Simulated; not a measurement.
TaAgO3: levels and charges under dearer methods

A database entry relaxed whole under r2SCAN at zero pressure (R3c, No. 161):

```yaml
crystal:
  lattice:
    - [2.76062, 1.59384, 4.58675]
    - [-2.76062, 1.59384, 4.58675]
    - [0.00000, -3.18769, 4.58675]
  atoms:
    - { symbol: Ta, position: [0.00019, 0.00019, 0.00019] }
    - { symbol: Ta, position: [0.50019, 0.50019, 0.50019] }
    - { symbol: Ag, position: [0.25032, 0.25032, 0.25032] }
    - { symbol: Ag, position: [0.75032, 0.75032, 0.75032] }
    - { symbol: O, position: [0.80817, 0.69287, 0.25064] }
    - { symbol: O, position: [0.25064, 0.80817, 0.69287] }
    - { symbol: O, position: [0.69287, 0.25064, 0.80817] }
    - { symbol: O, position: [0.75064, 0.19287, 0.30817] }
    - { symbol: O, position: [0.19287, 0.30817, 0.75064] }
    - { symbol: O, position: [0.30817, 0.75064, 0.19287] }
```

Its volume is 12.11 Å³ an atom, +0.1 % against the entry's 12.10, a cell as deposited in COD (1986).

Single points on this cell with plane-wave PAW DFT (r2SCAN 500 eV, hybrids 420 eV; fermi-dirac occupations of width 0.020 eV; no moments): r2SCAN on a 6×6×6 Γ-centred mesh; r2SCAN with spin-orbit coupling on a 4×4×4 Γ-centred mesh; HSE06 on a 4×4×4 Γ-centred mesh; PBE0 on a 4×4×4 Γ-centred mesh.

What does each level give for gap and charges?

The runs give:

| level | gap (eV), or kind | pressure (GPa) | Bader charge of Ta (e) | Bader charge of Ag (e) | Bader charge of O (e) |
| --- | --- | --- | --- | --- | --- |
| r2SCAN | 2.33 | 0.0 | +3.07 | +0.71 | -1.26 |
| r2SCAN with spin-orbit coupling | 2.28 | -0.2 | +3.07 | +0.71 | -1.26 |
| HSE06 | its mesh misses the band edges | -0.3 | +3.13 | +0.72 | -1.28 |
| PBE0 | its mesh misses the band edges | -0.3 | +3.14 | +0.72 | -1.29 |

Under r2SCAN the gap is 2.33 eV, over mesh and band path. Spin-orbit coupling moves the r2SCAN gap by -0.05 eV. The charge on Ta goes from +3.07 to +3.13 e under HSE06.

Caveats: the relaxation kept the start's symmetry; hybrid pressures are good to a few tenths of a GPa; pressure is positive in compression.

Cost: 5 timed runs behind this (inputs of 10 atoms) took 27 to 78 s of wall time each (median 40 s), on 4 threads of AMD EPYC 9R45 (Zen 5). Launch command: `dft run input.yaml --threads 4 --pin off --max-ram 10240MiB --backend cpu --events-out ev --progress --plain --runs-dir out`. The hosts were shared, and the program was a development build.
